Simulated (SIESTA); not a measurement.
# TiCo under changes of volume

One of the cells (13.580 Å³/atom); the others are scaled copies at fixed shape and fractional positions:

```
Co Ti
1.0
     3.00589    0.00000    0.00000
     0.00000    3.00589    0.00000
     0.00000    0.00000    3.00589
Co Ti
1 1
Direct
  0.50000 0.50000 0.50000
  0.00000 0.00000 0.00000
```

The cell comes from a database or a generator and needn't be the stable form of this composition.

- Program: SIESTA 5.4.2
- Functional: PBE
- Potentials or basis: PseudoDojo 0.4 standard (PBE files)
- Basis: DZP (energy shift 0.003 Ry; two zetas on semicore shells)
- Grid cutoff: 800 Ry
- Energy shift: 0.003 Ry
- k mesh: 9 × 9 × 9
- Occupations: fermi-dirac, width 0.05 eV
- Spin: collinear spin, ferromagnetic start
- Starting moments: [2.0, 1.0] μB

| volume (Å³/atom) | energy over the lowest point (meV/atom) | pressure (GPa) | moment (μB per cell) |
| --- | --- | --- | --- |
| 12.515 | ? | ? | ? |
| 12.781 | 5.63 | 5.4 | 0.71 |
| 13.047 | 0.00 | 1.6 | 0.76 |
| 13.580 | 5.24 | -4.7 | 0.84 |
| 13.846 | 15.65 | -7.7 | 0.86 |
| 14.112 | 30.50 | -10.0 | 0.87 |

What does the run at 12.515 Å³/atom give?

Energy over the lowest point 18.35 meV/atom; pressure 10.1 GPa; moment 0.67 μB per cell.

Worked out: A Birch-Murnaghan fit of order 3 (a polynomial in V^(-2/3)) to the other rows has its minimum at 13.18 Å³/atom with B0 = V·E''(V) = 164 GPa (rough, since the energies scatter). It gives 17.35 meV/atom at 12.515 Å³/atom, against the run's 18.35, and -dE/dV = 8.9 GPa, against 10.1. A parabola through the other rows of the moment, of slope 0.264 μB per Å³/atom there, extrapolates to 0.64 μB, against the run's 0.67.

Energies are extrapolated to zero smearing.

Caveats: short orbitals over semicore shells can move pressures by several GPa; the basis of atomic orbitals isn't converged, which shifts pressures, moduli and gaps.

Timing: 6 timed runs behind this (PBE single point; inputs of 2 atoms) took 2.8 to 4 min of wall time each (median 3.1 min), on one thread of Arm Neoverse V2. Launch command of the longest: `siesta < TiCo.fdf > TiCo.out 2>&1`. The hosts were shared with other jobs, which can slow a run.
